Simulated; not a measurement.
## In$_{2}$Au under strains and displacements

Level of theory: DFT PBE, scalar-relativistic, plane waves, PAW.

Settings: cutoff 420 eV, Γ-centred mesh 12×12×12 on the computed 3-atom cell, Gaussian smearing of 0.10 eV; no spin polarisation.

Reference cell:

```
In Au
1.0
     0.00000    3.25100    3.25100
     3.25100    0.00000    3.25100
     3.25100    3.25100    0.00000
In Au
2 1
Direct
  0.25000 0.25000 0.25000
  0.75000 0.75000 0.75000
  0.00000 0.00000 0.00000
```

Each variant moves atoms of this cell by the vectors given, if any (Å), and then applies a symmetric strain (tensor components, Cartesian axes). The reference cell isn't relaxed at this level. Energies are per atom at zero smearing, counted from the lowest variant. Pressure is positive in compression.

1. strain (xx yy zz yz xz xy, %) 0.73 0.73 0.73 0.00 0.00 0.00
2. strain (xx yy zz yz xz xy, %) 2.62 2.62 2.62 0.00 0.00 0.00
3. strain (xx yy zz yz xz xy, %) -0.09 -0.09 -0.09 0.00 0.00 0.00

```tsv
result	ΔE (meV/atom)	P (GPa)
A	36.4	5.97
B	18.9	4.05
C	0.0	0.57
```

Task: Which variant gave which result?

Result: A is 3, B is 1, C is 2. The pressure falls as the cell grows: from the smallest volume to the largest the variants are 3, 1, 2.

Spin–orbit coupling is left out, which can shift energies with elements as heavy as these.

Run times: 3 timed runs behind this (PBE single point; inputs of 3 atoms) took 12 to 14 s of wall time each, on one thread (processor not recorded). The program was a development build.
